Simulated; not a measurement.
**Calculated quadrupolar parameters for B₁₃C₂**

The cell is a Materials Project structure (computed, not necessarily an observed phase), ions relaxed with PBE at fixed cell.

Space group R-3m:H (No. 166); a = 5.6487, c = 12.0875 Å, γ = 120.00°.

```csv
site,Wyckoff,site symmetry,x,y,z
B1,3b,-3m,0.0000,0.0000,0.5000
B2,18h,.m,0.1618,0.8382,0.6418
B8,18h,.m,0.8946,0.1054,0.1133
C,6c,3m,0.0000,0.0000,0.6194
```

One atom of each set is listed; the run and its k-mesh use a cell of 15 atoms with edges of 5.18, 5.18, 5.18 Å.

The numbers come from a DFT calculation (r2SCAN, plane waves and PAW (field gradients read without the response of the frozen cores, which leaves them typically 4 to 6 % off), scalar-relativistic, 500 eV cutoff, Γ-centred 7×7×7 k-points, Fermi–Dirac smearing 0.05 eV).

C_Q = eQV_zz/h, which is 24.18 MHz for Q = 1 b and V_zz = 10²¹ V/m²; η = (V_xx − V_yy)/V_zz.

¹¹B: I = 3/2, Q = 40.59 mb. Q values from Pyykkö, Mol. Phys. 116, 1328 (2018).

```csv
site,atoms,first shell,V_zz (10²¹ V/m²),η,C_Q (MHz)
B1,1,"2 C at 1.44 Å, angle 180°",-5.76,0.00,-5.65
B2,6,"1 C at 1.61 Å, 5 B at 1.78–1.81 Å",-0.61,0.91,-0.595
B8,6,6 B at 1.76–1.81 Å,-0.67,0.02,-0.654
C,2,4 B at 1.44–1.61 Å,-1.09,0.00,–
```

An axis of threefold or higher order runs through B1 and C, so V_zz lies along it and η is zero.

C has no stable isotope with a ground-state quadrupole moment in the table, so no C_Q is given.

The largest force is 0.3 eV/Å, so the atoms aren't at the calculated equilibrium and relaxing them would move these values. With no gap above 0.1 eV, as in a metal, the gradients converge slowly in k; expect changes of a tenth or more on a denser mesh.

Hardware: 1 thread of AMD EPYC 9R14 (Zen 4) (x86_64; 16 cores open to the job, memory cap 3.0 GiB, no GPU), a shared host with a load of 0.1 a core. Wall time 14 s, CPU time 14 s, peak memory 0.76 GiB.
